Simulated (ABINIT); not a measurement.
Crystal: LuH2.

```xyz
3
Lattice="0.0000 2.5165 2.5165 2.5165 0.0000 2.5165 2.5165 2.5165 0.0000" Properties=species:S:1:pos:R:3 pbc="T T T"
Lu    0.0000    0.0000    0.0000
H     3.7748    3.7748    3.7748
H     1.2583    1.2583    1.2583
```

Base run:

* Program: ABINIT 10.8.3 (patched build)
* Functional: PBE
* Potentials or basis: JTH PAW PBE v2.0
* Cutoff: 680 eV
* k mesh: 9 × 9 × 9
* Occupations: fermi-dirac, width 0.05 eV
* Spin: no spin polarisation

Its results: band gap on the k mesh none (metal or under the smearing width); pressure -0.5 GPa.

Task: The run is repeated on the same cell with these changes: functional from PBE to RPBE. What comes out?

Result: Band gap on the k mesh none (metal or under the smearing width); pressure 1.9 GPa.

RPBE binds less tightly than PBE, so the same cell stands under more pressure.

Caveats: spin-orbit coupling is left out, which moves the levels of the heavy elements; the PAW data sets were made with another functional, which shifts forces and pressure a little (some runs).

Wall-clock times with 3 atoms in the input: PBE band structure, 3 min; RPBE band structure, 3.1 min. They ran on one thread of Arm Neoverse V1. Launch command: `abinit run.abi > log 2>&1`. This isn't a like-for-like benchmark. The hosts were shared, so the times are rough.
